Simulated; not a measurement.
Runs of the program on GaAs. The structure is hexagonal, space group P6_3mc (No. 186). Conventional cell: a = 3.994 Å, b = 3.994 Å, c = 6.586 Å, α = 90.00°, β = 90.00°, γ = 120.00°. As (site symmetry 3m) is surrounded by 4 Ga at 2.45 to 2.46 Å. Ga (site symmetry 3m) is surrounded by 4 As at 2.45 to 2.46 Å. Measurements of this composition are mostly on another form, of space group No. 216.

```csv
task,level,spin,cell,k mesh,smearing,points for each segment of the path,atoms under strain,gap on the mesh (eV),pressure (GPa),relaxed volume (Å³/atom),largest force (eV/Å)
relaxation of cell and atoms,revPBE+D4,off,relaxed,8 × 8 × 4,fermi-dirac 0.05 eV,-,-,0.67,0.0,22.39,-
relaxation of cell and atoms,revPBE,off,relaxed,8 × 8 × 4,fermi-dirac 0.05 eV,-,-,-,0.0,24.23,-
band structure,LDA,"SOC, no magnetisation",as given,6 × 6 × 3,fermi-dirac 0.05 eV,14,-,0.13,-2.3,-,0.01
relaxation of cell and atoms,PBEsol+D3(BJ),off,relaxed,8 × 8 × 4,fermi-dirac 0.05 eV,-,-,(a),0.0,(b),-
relaxation of cell and atoms,PBEsol+D4,off,relaxed,8 × 8 × 4,fermi-dirac 0.05 eV,-,-,0.60,0.0,22.12,-
relaxation of cell and atoms,PBEsol,off,relaxed,8 × 8 × 4,fermi-dirac 0.05 eV,-,-,0.43,0.0,22.65,-
relaxation of cell and atoms,RPBE+D3(BJ),off,relaxed,8 × 8 × 4,fermi-dirac 0.05 eV,-,-,0.99,0.0,20.72,-
band structure,BLYP,off,as given,8 × 8 × 4,fermi-dirac 0.05 eV,14,-,0.31,6.3,-,0.02
band structure,revPBE,off,as given,8 × 8 × 4,fermi-dirac 0.05 eV,14,-,(c),4.2,-,0.02
band structure,PBEsol,off,as given,8 × 8 × 4,fermi-dirac 0.05 eV,14,-,0.40,-0.3,-,0.01
elastic constants,LDA,off,as given,6 × 6 × 3,fixed,-,relaxed,0.24,-2.4,-,-
relaxation of cell and atoms,RPBE+D4,off,relaxed,8 × 8 × 4,fermi-dirac 0.05 eV,-,-,0.75,0.0,22.25,-
```

Alike in all rows: potentials or basis built-in PAW; cutoff (eV) 420.

Task: Fill in the values left out.

Result: (a) 0.66; (b) 21.96; (c) 0.56.

Caveats: the PAW data sets come from PBE, with cores solved anew for the run's functional, which leaves a small shift of forces and pressure; the plane-wave basis is chosen anew once the cell has moved, so the energies of steps on either side of that aren't comparable (some runs); odd divisions of the mesh miss points on the zone boundary, where band edges often lie, so the gap on the mesh can be too wide (some runs).

A k mesh can miss the band edges, and rows without SOC leave out spin-orbit coupling on As, Ga.

Runs at the PBE level aren't shown here.

Timing: 12 timed runs behind this (inputs of 4 atoms) took 20 s to 2.2 min of wall time each (median 46 s), on 2 threads of Intel Xeon at 2.5 GHz (Skylake/Cascade Lake). Of these: PBEsol cell relaxation, 20 s; revPBE+D4 cell relaxation, 26 s; revPBE band structure, 43 s; RPBE+D4 cell relaxation, 48 s; RPBE+D3(BJ) cell relaxation, 84 s; LDA band structure with spin-orbit coupling, 2.2 min. Launch command: `dft run input.yaml --threads 2 --pin off --max-ram 5632MiB --backend cpu --events-out ev --progress --plain --runs-dir out`. The times give a sense of scale, and aren't a controlled comparison. The hosts were shared, so the times are rough. The program was a development build.
